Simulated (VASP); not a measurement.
# SrAlSi (P-6m2) in VASP: further runs

Runs on SrAlSi. Level: PBEsol. Tasks: relaxation of cell and atoms.

Everything below comes from runs of VASP 6.6.1. Logs are shortened: lines on timing, memory, paths and dates and some standing lists are left out, and cuts for length are marked.

## 1. The crystal as given

Symmetry: P-6m2, No. 187, hexagonal system. The conventional cell has a = 4.250 Å, b = 4.250 Å, c = 4.779 Å, α = 90.00°, β = 90.00°, γ = 120.00°. Sr (site symmetry -6m2) has 6 Al at 3.43 Å and 6 Si at 3.43 Å as nearest neighbours. Around Al (site symmetry -6m2) lie 3 Si at 2.45 Å. Si (site symmetry -6m2) is surrounded by 3 Al at 2.45 Å.

Measurements of this composition are mostly on another form, of space group No. 191.

## 2. Relaxation of cell and atoms, PBEsol

Contents of INCAR:

```
SYSTEM = SrAlSi
ALGO     = Fast           ! electronic algorithm
EDIFF    = 1E-7           ! SCF threshold, eV
EDIFFG   = -0.002         ! ionic threshold
ENCUT    = 520            ! plane-wave cutoff, eV
GGA      = PS             ! functional
IBRION   = 2              ! ionic algorithm
ISIF     = 3              ! what is computed and relaxed
ISMEAR   = 0              ! smearing method
LASPH    = .True.         ! aspherical terms in the spheres
LCHARG   = .False.        ! write CHGCAR
LREAL    = .False.        ! projectors in reciprocal space
LWAVE    = .False.        ! write WAVECAR
NELM     = 80             ! most SCF steps
NSW      = 80             ! ionic steps
PREC     = Accurate       ! precision mode
SIGMA    = 0.02           ! smearing width, eV
```

Contents of KPOINTS:

```
k-points
0
Gamma
  3 3 1
  0 0 0
```

Contents of POSCAR:

```
SrAlSi
1.0
    4.2497802200      0.0000000000      0.0000000000
   -2.1248901100      3.6804176300      0.0000000000
    0.0000000000      0.0000000000      4.7794960900
Sr Al Si
1 1 1
Direct
    0.0000000000      0.0000000000      0.0000000000
    0.6666666700      0.3333333300      0.5000000000
    0.3333333300      0.6666666700      0.5000000000
```

Potentials or basis: VASP PAW PBE potentials, release 64 (Sr_sv, Al, Si).

Run with:

```
> cat potpaw_PBE.64/Sr_sv/POTCAR potpaw_PBE.64/Al/POTCAR potpaw_PBE.64/Si/POTCAR > POTCAR
> mpirun -np 1 vasp_std > vasp.out
```

OUTCAR:

```text
SYSTEM = SrAlSi
   EDIFF = 1E-7
   EDIFFG = -0.002
   ENCUT = 520
   GGA = PS
   IBRION = 2
   ISIF = 3
   ISMEAR = 0
   LASPH = .True.
   LREAL = .False.
   NELM = 80
   NSW = 80
   PREC = Accurate

 ion  position               nearest neighbor table
   1  0.000  0.000  0.000-   2 3.43   3 3.43   2 3.43   3 3.43   3 3.43   3 3.43   2 3.43   2 3.43
                             2 3.43   2 3.43   3 3.43   3 3.43
   2  0.667  0.333  0.500-   3 2.45   3 2.45   3 2.45   1 3.43   1 3.43   1 3.43   1 3.43   1 3.43
                             1 3.43
   3  0.333  0.667  0.500-   2 2.45   2 2.45   2 2.45   1 3.43   1 3.43   1 3.43   1 3.43   1 3.43
                             1 3.43

  LATTYP: Found a hexagonal cell.
 ALAT       =     4.2497802200
 C/A-ratio  =     1.1246454740

  Lattice vectors:

 A1 = (   4.2497802200,   0.0000000000,   0.0000000000)
 A2 = (  -2.1248901100,   3.6804176300,   0.0000000000)
 A3 = (   0.0000000000,   0.0000000000,   4.7794960900)

Analysis of symmetry for initial positions (statically):
=====================================================================
 Subroutine PRICEL returns:
 Original cell was already a primitive cell.

 Routine SETGRP: Setting up the symmetry group for a
 hexagonal supercell.

 Subroutine GETGRP returns: Found 12 space group operations
 (whereof 12 operations were pure point group operations)
 out of a pool of 24 trial point group operations.

The static configuration has the point symmetry D_3h.

Analysis of symmetry for dynamics (positions and initial velocities):
=====================================================================
 Subroutine PRICEL returns:
 Original cell was already a primitive cell.

 Routine SETGRP: Setting up the symmetry group for a
 hexagonal supercell.

 Subroutine GETGRP returns: Found 12 space group operations
 (whereof 12 operations were pure point group operations)
 out of a pool of 24 trial point group operations.

The dynamic configuration has the point symmetry D_3h.

 Subroutine INISYM returns: Found 12 space group operations
 (whereof 12 operations are pure point group operations),
 and found     1 'primitive' translations

----------------------------------------------------------------------------------------

                                     Primitive cell

  volume of cell :      74.7559

  direct lattice vectors                    reciprocal lattice vectors
     4.249780220  0.000000000  0.000000000     0.235306286  0.135854148  0.000000000
    -2.124890110  3.680417630  0.000000000     0.000000000  0.271708295  0.000000000
     0.000000000  0.000000000  4.779496090     0.000000000  0.000000000  0.209227078

  length of vectors
     4.249780220  4.249780219  4.779496090     0.271708295  0.271708295  0.209227078

  position of ions in fractional coordinates (direct lattice)
     0.000000000  0.000000000  0.000000000
     0.666666670  0.333333330  0.500000000
     0.333333330  0.666666670  0.500000000

  ion indices of the primitive-cell ions
   primitive index   ion index
                 1           1
                 2           2
                 3           3

----------------------------------------------------------------------------------------

 KPOINTS: k-points

Automatic generation of k-mesh.
 Grid dimensions read from file:
 generate k-points for:    3    3    1

 Generating k-lattice:

  Cartesian coordinates                     Fractional coordinates (reciprocal lattice)
     0.078435429  0.045284716  0.000000000     0.333333333  0.000000000  0.000000000
     0.000000000  0.090569432  0.000000000     0.000000000  0.333333333  0.000000000
     0.000000000  0.000000000  0.209227078     0.000000000  0.000000000  1.000000000

  Length of vectors
     0.090569432  0.090569432  0.209227078

  Shift w.r.t. Gamma in fractional coordinates (k-lattice)
     0.000000000  0.000000000  0.000000000

 Subroutine IBZKPT returns following result:
 ===========================================

 Found      3 irreducible k-points:

 Following reciprocal coordinates:
            Coordinates               Weight
  0.000000  0.000000  0.000000      1.000000
  0.333333  0.000000  0.000000      6.000000
  0.333333  0.333333  0.000000      2.000000
   k-points           NKPTS =      3   k-points in BZ     NKDIM =      3   number of bands    NBANDS=     12
   number of dos      NEDOS =    301   number of ions     NIONS =      3
   total plane-waves  NPLWV =  36864
   dimension x,y,z NGX =    32 NGY =   32 NGZ =   36
   dimension x,y,z NGXF=    64 NGYF=   64 NGZF=   72
   ions per type =               1   1   1
   NGX,Y,Z   is equivalent  to a cutoff of  12.52, 12.52, 12.52 a.u.
   NGXF,Y,Z  is equivalent  to a cutoff of  25.04, 25.04, 25.04 a.u.
 SYSTEM =  SrAlSi
   PREC   = accura    normal or accurate (medium, high low for compatibility)
   ISTART =      0    job   : 0-new  1-cont  2-samecut
   ICHARG =      2    charge: 1-file 2-atom 10-const
   ISPIN  =      1    spin polarized calculation?
   LNONCOLLINEAR =      F non collinear calculations
   LSORBIT =      F    spin-orbit coupling
   LASPH  =      T    aspherical Exc in radial PAW
   ENCUT  =  520.0 eV  38.22 Ry    6.18 a.u.   7.90  7.90  8.89*2*pi/ulx,y,z
   NELM   =     80;   NELMIN=  2; NELMDL= -5     # of ELM steps
   EDIFF  = 0.1E-06   stopping-criterion for ELM
   LREAL  =      F    real-space projection
   EDIFFG = -.2E-02   stopping-criterion for IOM
   NSW    =     80    number of steps for IOM
   IBRION =      2    ionic relax: 0-MD 1-quasi-New 2-CG
   NFREE  =      1    steps in history (QN), initial steepest desc. (CG)
   ISIF   =      3    stress and relaxation
   ISYM   =      2    0-nonsym 1-usesym 2-fastsym
   POTIM  = 0.5000    time-step for ionic-motion
   TEBEG  =    0.0;   TEEND  =   0.0 temperature during run
   PSTRESS=    0.0 pullay stress
   NELECT =      17.0000    total number of electrons
   NUPDOWN=      -1.0000    fix difference up-down
   EMIN   =  10.00;   EMAX   =-10.00  energy-range for DOS
   EFERMI =   0.00;   METHOD = LEGACY
   ISMEAR =     0;   SIGMA  =   0.02  broadening in eV -4-tet -1-fermi 0-gaus
   EFERMI_NEDOS =   21; number of points for ismear=-14 and -15
   IALGO  =     68    algorithm
   IMIX   =      4    mixing-type and parameters
     AMIX     =   0.40;   BMIX     =  1.00
     AMIX_MAG =   1.60;   BMIX_MAG =  1.00
  volume/ion in A,a.u.               =      24.92       168.16
  Fermi-wavevector in a.u.,A,eV,Ry     =   0.999254  1.888316 13.585535  0.998509
  Thomas-Fermi vector in A             =   2.131532
   LORBIT       =      0    0 simple, 1 ext, 2 COOP (PROOUT), +10 PAW based schemes
   GGA     = PS    functional components
   LHFCALC =     F    Hartree Fock is set to
   AEXX    =    0.0000 exact exchange contribution
   IVDW    =     0    specifies the selected vdW correction
   LEPSILON=     F    determine dielectric tensor
   LRPA    =     F    only Hartree local field effects (RPA)
 conjugate gradient relaxation of ions
 non-spin polarized calculation
 RMM-DIIS sequential band-by-band and
 Gauss-broadening in eV      SIGMA  =   0.02
  energy-cutoff  :      520.00
  volume of cell :       74.76
 maximum number of plane-waves:      2046
 NGX is ok and might be reduce to    32
   NGX = 15   NGY = 15   NGZ = 17

--------------------------------------- Ionic step        1  -------------------------------------------

 number of electron      17.0000000 magnetization

 Free energy of the ion-electron system (eV)
  ---------------------------------------------------
  ext. energy  EPLUGINS =         0.00000000
  ---------------------------------------------------
  free energy    TOTEN  =       -11.43135160 eV

  energy without entropy =      -11.42398226  energy(sigma->0) =      -11.42766693

------------------------ aborting loop because EDIFF is reached ----------------------------------------

  FORCE on cell =-STRESS in cart. coord.  units (eV):
  Direction    XX          YY          ZZ          XY          YZ          ZX
  --------------------------------------------------------------------------------------
  -------------------------------------------------------------------------------------
  Total       -1.3303303     -1.3303303      1.1996580      0.0000000      0.0000000     -0.0000000
  in kB      -28.5117842    -28.5117842     25.7111994      0.0000000      0.0000000     -0.0000000
  external PRESSURE =     -10.4374563 kB  Pullay stress =       0.0000000 kB
[... 92 lines left out ...]
  FREE ENERGIE OF THE ION-ELECTRON SYSTEM (eV)
  ---------------------------------------------------
  free  energy   TOTEN  =       -11.5536750104 eV

  energy  without entropy=      -11.5476829579  energy(sigma->0) =      -11.55067898

[... ionic steps 4 to 10 ...]

--------------------------------------- Ionic step       11  -------------------------------------------

 number of electron      17.0000000 magnetization

------------------------ aborting loop because EDIFF is reached ----------------------------------------

  FORCE on cell =-STRESS in cart. coord.  units (eV):
  Direction    XX          YY          ZZ          XY          YZ          ZX
  --------------------------------------------------------------------------------------
  -------------------------------------------------------------------------------------
  Total        0.0224072      0.0224072      0.0007183      0.0000000      0.0000000      0.0000000
  in kB        0.4760438      0.4760438      0.0152599      0.0000000      0.0000000      0.0000000
  external PRESSURE =       0.3224492 kB  Pullay stress =       0.0000000 kB
[... 59 lines left out ...]
  energy  without entropy=      -11.5903834976  energy(sigma->0) =      -11.59337952

--------------------------------------- Ionic step       13  -------------------------------------------

 number of electron      17.0000000 magnetization

 Free energy of the ion-electron system (eV)
  ---------------------------------------------------
  ext. energy  EPLUGINS =         0.00000000
  ---------------------------------------------------
  free energy    TOTEN  =       -11.59637691 eV

  energy without entropy =      -11.59038486  energy(sigma->0) =      -11.59338088

 E-fermi :   4.4711     XC(G=0):  -9.1747

 val. band max:        4.1896251037   @ k =   0.3333   0.3333   0.0000
 cond. band min:       4.4806066627   @ k =   0.3333   0.0000   0.0000
 fundamental gap:      0.2909815590
 Fermi energy:         4.4710679371

 k-point     1 :       0.0000    0.0000    0.0000
  band No.  band energies     occupation
      1     -31.1300      2.00000
      2     -13.1249      2.00000
      3     -13.1249      2.00000
      4     -13.0963      2.00000
      5      -5.1086      2.00000
      6       2.3293      2.00000
      7       3.5353      2.00000
      8       3.7418      2.00000
      9       3.7418      2.00000
     10       6.3530      0.00000
     11       7.4460      0.00000
     12       7.4460      0.00000

 k-point     2 :       0.3333    0.0000    0.0000
  band No.  band energies     occupation
      1     -31.1174      2.00000
      2     -13.3137      2.00000
      3     -13.1677      2.00000
      4     -13.0616      2.00000
      5      -3.9624      2.00000
      6      -0.0299      2.00000
      7       2.6189      2.00000
      8       2.9514      2.00000
      9       4.4806      0.50000
     10       5.8804      0.00000
     11       6.3774      0.00000
     12       7.4644      0.00000

 k-point     3 :       0.3333    0.3333    0.0000
  band No.  band energies     occupation
      1     -31.1111      2.00000
      2     -13.2981      2.00000
      3     -13.2978      2.00000
      4     -13.0442      2.00000
      5      -2.7956      2.00000
      6      -0.9695      2.00000
      7       0.5211      2.00000
      8       3.3430      2.00000
      9       4.1896      2.00000
     10       6.3244      0.00000
     11       6.6178      0.00000
     12       8.3782      0.00000
[... 28 lines left out ...]
  FREE ENERGIE OF THE ION-ELECTRON SYSTEM (eV)
  ---------------------------------------------------
  free  energy   TOTEN  =       -11.5963769088 eV

  energy  without entropy=      -11.5903848563  energy(sigma->0) =      -11.59338088

 reached required accuracy - stopping structural energy minimisation
```

It took 44 s on 1 thread of Intel Xeon Platinum 8488C (Sapphire Rapids), shared host; peak memory 0.19 GiB.

Results:

```
Free energy                            : -11.5964 eV
Relaxed volume                         : 25.15 Å³/atom
Relaxed cell                           : a = 4.118 Å, b = 4.118 Å, c = 5.137 Å, α = 90.00°, β = 90.00°, γ = 120.00°
Space group after relaxing (to 0.05 Å) : P-6m2 (No. 187)
Energy gained by relaxing              : 55.0 meV/atom
Ionic steps                            : 13
Pressure after relaxing                : 0.0 GPa
Band gap on the k mesh                 : none (metal or under the smearing width)
```

The path:
```
step  energy change (eV)  largest force (eV/Å)  pressure (GPa)  volume (Å³)
   1              0.0000                0.0000           -1.04        74.76
   2             -0.0901                0.0000            0.72        72.97
   3             -0.1223                0.0000            3.11        71.11
   4             -0.1250                0.0000            2.58        71.49
   5             -0.1486                0.0000            2.04        73.00
   6             -0.1486                0.0000            2.04        73.02
   7             -0.1650                0.0000            0.11        75.29
   8             -0.1650                0.0000            0.00        75.43
   9             -0.1650                0.0000            0.04        75.38
  10             -0.1650                0.0000            0.04        75.39
  11             -0.1650                0.0000            0.03        75.41
  12             -0.1650                0.0000            0.02        75.43
  13             -0.1650                0.0000            0.00        75.45
```

Final structure:
```xyz
3
Lattice="4.1182 0.0000 0.0000 -2.0591 3.5665 0.0000 0.0000 0.0000 5.1373" Properties=species:S:1:pos:R:3 pbc="T T T"
Sr    0.0000    0.0000    0.0000
Al    2.0591    1.1888    2.5686
Si    0.0000    2.3776    2.5686
```

Caveat: the k mesh is coarse (spacing up to 1.31 Å⁻¹), so the values aren't converged; the PAW data sets were made with another functional, which shifts forces and pressure a little.

## 3. Relaxation of cell and atoms, PBEsol

This run uses another cell than the first one, of 25.15 Å³/atom, 1.009 times its volume.

INCAR is that of step 2.

KPOINTS is that of step 2.

Contents of POSCAR:

```
SrAlSi                                  
1.0
    4.1182015829      0.0000000000     -0.0000000000
   -2.0591007915      3.5664671878      0.0000000000
   -0.0000000000      0.0000000000      5.1372502264
  Sr              Al              Si            
     1     1     1
Direct
     0.0000000000000000    0.0000000000000000    0.0000000000000000
     0.6666666699999979    0.3333333300000021    0.5000000000000000
     0.3333333300000021    0.6666666699999979    0.5000000000000000
```

Potentials or basis: VASP PAW PBE potentials, release 64 (Sr_sv, Al, Si).

Run with:

```
> cat potpaw_PBE.64/Sr_sv/POTCAR potpaw_PBE.64/Al/POTCAR potpaw_PBE.64/Si/POTCAR > POTCAR
> mpirun -np 1 vasp_std > vasp.out
```

OUTCAR:

```text
SYSTEM = SrAlSi
   EDIFF = 1E-7
   EDIFFG = -0.002
   ENCUT = 520
   GGA = PS
   IBRION = 2
   ISIF = 3
   ISMEAR = 0
   LASPH = .True.
   LREAL = .False.
   NELM = 80
   NSW = 80
   PREC = Accurate

 ion  position               nearest neighbor table
   1  0.000  0.000  0.000-   2 3.50   3 3.50   2 3.50   3 3.50   3 3.50   3 3.50   2 3.50   2 3.50
                             2 3.50   2 3.50   3 3.50   3 3.50
   2  0.667  0.333  0.500-   3 2.38   3 2.38   3 2.38   1 3.50   1 3.50   1 3.50   1 3.50   1 3.50
                             1 3.50
[... 228 lines left out ...]
  -------------------------------------------------------------------------------------
  Total       -0.0001583     -0.0001583      0.0007310      0.0000000      0.0000000      0.0000000
  in kB       -0.0033622     -0.0033622      0.0155227      0.0000000      0.0000000      0.0000000
  external PRESSURE =       0.0029328 kB  Pullay stress =       0.0000000 kB

 VOLUME and BASIS-vectors are now :
 -----------------------------------------------------------------------------
  energy-cutoff  :      520.00
  volume of cell :       75.45
      direct lattice vectors                 reciprocal lattice vectors
     4.118201583  0.000000000  0.000000000     0.242824442  0.140194757  0.000000000
    -2.059100792  3.566467188  0.000000000     0.000000000  0.280389514  0.000000000
     0.000000000  0.000000000  5.137250226     0.000000000  0.000000000  0.194656666

 POSITION                                       TOTAL-FORCE (eV/Angst)
 -----------------------------------------------------------------------------------
      0.00000      0.00000      0.00000         0.000000      0.000000      0.000000
      2.05910      1.18882      2.56863         0.000000      0.000000      0.000000
     -0.00000      2.37764      2.56863        -0.000000      0.000000      0.000000
 -----------------------------------------------------------------------------------
    total drift:                                0.000002     -0.000001      0.000000

  FREE ENERGIE OF THE ION-ELECTRON SYSTEM (eV)
  ---------------------------------------------------
  free  energy   TOTEN  =       -11.5965456124 eV

  energy  without entropy=      -11.5905535599  energy(sigma->0) =      -11.59354959

 reached required accuracy - stopping structural energy minimisation
```

OSZICAR:

```text
N       E                     dE             d eps       ncg     rms          rms(c)
DAV:   1     0.595474161004E+02    0.59547E+02   -0.70219E+03    72   0.117E+03
DAV:   2    -0.818112046824E+01   -0.67729E+02   -0.64111E+02    80   0.203E+02
DAV:   3    -0.119215423030E+02   -0.37404E+01   -0.37103E+01    92   0.433E+01
[... 12 lines left out ...]
RMM:  16    -0.115965441072E+02   -0.19073E-05   -0.14248E-05    95   0.161E-02    0.145E-03
RMM:  17    -0.115965449221E+02   -0.81484E-06   -0.73494E-06    72   0.954E-03    0.112E-03
RMM:  18    -0.115965453927E+02   -0.47066E-06   -0.34079E-06    71   0.737E-03    0.597E-04
RMM:  19    -0.115965455196E+02   -0.12682E-06   -0.16587E-06    65   0.531E-03    0.767E-04
RMM:  20    -0.115965456124E+02   -0.92846E-07   -0.76947E-07    52   0.325E-03
   1 F= -.11596546E+02 E0= -.11593550E+02  d E =-.115965E+02
```

It took 7.3 s on 1 thread of Intel Xeon Platinum 8488C (Sapphire Rapids), shared host; peak memory 0.18 GiB.

Results:

```yaml
Free_energy: -11.5965 eV
Pressure_after_relaxing: 0.0 GPa
Band_gap_on_the_k_mesh: none (metal or under the smearing width)
```

Final structure:
```
CELL_PARAMETERS angstrom
4.11820 0.00000 0.00000
-2.05910 3.56647 0.00000
0.00000 0.00000 5.13725
ATOMIC_POSITIONS crystal
Sr 0.00000 0.00000 0.00000
Al 0.66667 0.33333 0.50000
Si 0.33333 0.66667 0.50000
```

Caveat: the k mesh is coarse (spacing up to 1.22 Å⁻¹), so the values aren't converged; the relaxation stopped at its first step, so nothing moved; the PAW data sets were made with another functional, which shifts forces and pressure a little.
